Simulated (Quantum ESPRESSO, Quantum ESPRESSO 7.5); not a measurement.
## Pb(111) under a row of overlayers

Which overlayers raise and which lower the work function of Pb(111), and does electronegativity predict it?

Calculated with Quantum ESPRESSO 7.5; plane-wave DFT, PBE, GBRV ultrasoft pseudopotentials.

**What experiment says.**

For Pb (polycrystalline sample, no single face), “Anisotropic work function of elemental crystals” (2019, arxiv:1902.07811) quotes earlier work: work function, loosely compared (polycrystalline sample, no single face) 4.25 eV.

## 1. The structure

The cell holds 5 atoms: 5 Pb. Cell: a = 3.500 Å, b = 3.500 Å, c = 27.432 Å, α = 90.0°, β = 90.0°, γ = 60.0°. It derives from Pb. Vacuum lies along c.

This is the clean slab. Each overlayer is one atom a surface cell, set on the fcc site and held there by symmetry.

## 2. Relaxing the ions, clean face, with nosym = False

A first try, with the settings that serve most slabs.

clean.relax.try.in reads:

```
&control
  prefix = 'clean.relax'
  outdir = './out'
  pseudo_dir = './pseudo'
  nstep = 40
  forc_conv_thr = 0.001
  calculation = 'relax'
/
&system
  ibrav = 0
  nat = 5
  ntyp = 1
  ecutwfc = 40
  ecutrho = 200
  occupations = 'smearing'
  smearing = 'mv'
  degauss = 0.02
/
&electrons
  conv_thr = 1e-07
  mixing_beta = 0.4
  electron_maxstep = 120
  mixing_mode = 'local-TF'
/
&ions
/
ATOMIC_SPECIES
  Pb  207.2000  pb_pbe_v1.uspp.F.UPF
CELL_PARAMETERS angstrom
  3.50017856687341 0.00000000000000 0.00000000000000
  1.75008928343671 3.03124355669418 0.00000000000000
  0.00000000000000 0.00000000000000 27.43153532995459
ATOMIC_POSITIONS crystal
  Pb  0.666666666700 0.666666666700 0.291635152892 0 0 0
  Pb  0.000000000000 0.000000000000 0.395817576446 0 0 0
  Pb  0.333333333300 0.333333333300 0.500000000000 0 0 0
  Pb  0.666666666700 0.666666666700 0.604182423554
  Pb  0.000000000000 0.000000000000 0.708364847108
K_POINTS automatic
  12 12 1 0 0 0
```

Launch:

```bash
OMP_NUM_THREADS=1 mpirun -n 8 pw.x -nk 8 -in clean.relax.try.in > clean.relax.try.out
```

The program printed:

```text
Program PWSCF v.7.5 starts
[citation notice left out]

     Parallel version (MPI & OpenMP), running on       8 processor cores
     Number of MPI processes:                 8
     Threads/MPI process:                     1

     MPI processes distributed on     1 nodes
[...]
Current dimensions of program PWSCF are:
     Max number of different atomic species (ntypx) = 10
     Max number of k-points (npk) =  40000
     Max angular momentum in pseudopotentials (lmaxx) =  4
     Message from routine setup:
     using ibrav=0 with symmetry is DISCOURAGED, use correct ibrav instead

     K-points division:     npool     =       8
     Subspace diagonalization in iterative solution of the eigenvalue problem:
     a serial algorithm will be used

     G-vector sticks info
     --------------------
     sticks:   dense  smooth     PW     G-vecs:    dense   smooth      PW
     Sum         595     475    151                93719    66971   11715

     Using Slab Decomposition

     bravais-lattice index     =            0
     lattice parameter (alat)  =       6.6144  a.u.
     unit-cell volume          =    1964.0736 (a.u.)^3
     number of atoms/cell      =            5
     number of atomic types    =            1
     number of electrons       =        70.00
     number of Kohn-Sham states=           42
     kinetic-energy cutoff     =      40.0000  Ry
     charge density cutoff     =     200.0000  Ry
     scf convergence threshold =      1.0E-07
     mixing beta               =       0.4000
     number of iterations used =            8  local-TF  mixing
     energy convergence thresh.=      1.0E-04
     force convergence thresh. =      1.0E-03
     Exchange-correlation= SLA  PW   PBE  PBE
                           (   1   4   3   4   0   0   0)
     nstep                     =           40

[...]
PseudoPot. # 1 for Pb read from file:
     ./pseudo/pb_pbe_v1.uspp.F.UPF
     Pseudo is Ultrasoft + core correction, Zval = 14.0
     Generated by new atomic code, or converted to UPF format
     Using radial grid of  899 points,  6 beta functions with:
                l(1) =   0
                l(2) =   0
                l(3) =   1
                l(4) =   1
                l(5) =   2
                l(6) =   2
     Q(r) pseudized with  6 coefficients,  rinner =    1.000   1.000   1.000
                                                       1.000   1.000

     atomic species   valence    mass     pseudopotential
     Pb               14.00   207.20000     Pb( 1.00)

     12 Sym. Ops., with inversion, found ( 6 have fractional translation)

   Cartesian axes

     site n.     atom                  positions (alat units)
         1        Pb     tau(   1) = (   1.0000000   0.5773503   2.2855977  )
[...]
negative rho (up, down):  7.722E-02 0.000E+00

[...]
total energy              =    -820.74955718 Ry
     estimated scf accuracy    <       0.04827023 Ry

[...]
iteration # 10     ecut=    40.00 Ry     beta= 0.40
[...]
negative rho (up, down):  8.111E-02 0.000E+00

[...]
total energy              =    -820.75358239 Ry
     estimated scf accuracy    <       0.00000048 Ry

     iteration # 11     ecut=    40.00 Ry     beta= 0.40
[...]
negative rho (up, down):  8.118E-02 0.000E+00

[...]
End of self-consistent calculation

          k = 0.0000 0.0000 0.0000 (  8445 PWs)   bands (ev):

   -13.0253 -13.0096 -13.0089 -12.9899 -12.9899 -12.9443 -12.9443 -12.9441
   -12.9441 -12.9440 -12.9422 -12.9388 -12.9388 -12.9151 -12.9151 -12.8351
   -12.8351 -12.8284 -12.8284 -12.8250 -12.8250 -12.7334 -12.7334 -12.7024
   -12.7024  -7.4919  -7.0125  -6.2942  -5.3307  -4.4251   0.4722   1.9556
     3.9164   5.9949   7.3223   7.4057   8.7207   8.9204   9.8088   9.8088
    10.1739  10.1739

[...]
the Fermi energy is     4.1737 ev

!    total energy              =    -820.75358307 Ry
     estimated scf accuracy    <       0.00000004 Ry
     smearing contrib. (-TS)   =      -0.00121834 Ry
     internal energy E=F+TS    =    -820.75236473 Ry

     The total energy is F=E-TS. E is the sum of the following terms:
     one-electron contribution =   -3481.63049150 Ry
     hartree contribution      =    1776.17564995 Ry
     xc contribution           =    -316.88134696 Ry
     ewald contribution        =    1201.58382378 Ry

     convergence has been achieved in  11 iterations

     negative rho (up, down):  8.118E-02 0.000E+00

     Forces acting on atoms (cartesian axes, Ry/au):

     atom    1 type  1   force =     0.00000000   -0.00000000    0.00153217
     atom    2 type  1   force =     0.00000000   -0.00000000   -0.00847938
     atom    3 type  1   force =     0.00000000    0.00000000    0.00000000
     atom    4 type  1   force =    -0.00000000    0.00000000    0.00847938
     atom    5 type  1   force =     0.00000000    0.00000000   -0.00153217

     Total force =     0.008617     Total SCF correction =     0.000514

     BFGS Geometry Optimization
     Energy error            =      6.1E-05 Ry
     Gradient error          =      8.5E-03 Ry/Bohr

     number of scf cycles    =   1
     number of bfgs steps    =   0

     energy             new  =    -820.7535830703 Ry

     new trust radius        =       0.0084793758 bohr
     new conv_thr            =       0.0000001000 Ry

ATOMIC_POSITIONS (crystal)
Pb               0.6666666667        0.6666666667        0.2916351529    0   0   0
Pb               0.0000000000        0.0000000000        0.3958175764    0   0   0
Pb               0.3333333333        0.3333333333        0.5000000000    0   0   0
Pb               0.6666666667        0.6666666667        0.6043459978
Pb              -0.0000000000        0.0000000000        0.7083352903

 %%%%%%%%%%%%%%%%%%%%%%%%%%%%%%%%%%%%%%%%%%%%%%%%%%%%%%%%%%%%%%%%%%%%%%%%%%%%%%
     Error in routine checkallsym (1):
     some of the original symmetry operations not satisfied
 %%%%%%%%%%%%%%%%%%%%%%%%%%%%%%%%%%%%%%%%%%%%%%%%%%%%%%%%%%%%%%%%%%%%%%%%%%%%%%

     stopping ...
[the rest left out]
```

Wall time 33 s (8 MPI ranks of Arm Neoverse V2, shared host); peak memory 1.1 GiB.

This try failed: “checkallsym (1): some of the original symmetry operations not satisfied”.

The message: “checkallsym (1): some of the original symmetry operations not satisfied”. The slab starts symmetric, and holding atoms on one side alone breaks that symmetry at the first step; without symmetry the check falls away, at the price of more k points.

(Part 1 of 11 ends here.)

[Logs are printed without paths, hosts, clocks, repeated set-up lines and the standing remarks that a program may print on its own settings, such as how far it seeks lower states.]

[Hosts, paths, dates, database ids (printed as entryN), source tags and the programs' standing remarks are cut or masked in the printed files.]

[Maps of the electrostatic potential energy from the unnamed code leave out the sawtooth potential of an applied field or a dipole correction, so their vacuum need not be flat; planar profiles and work functions include it.]
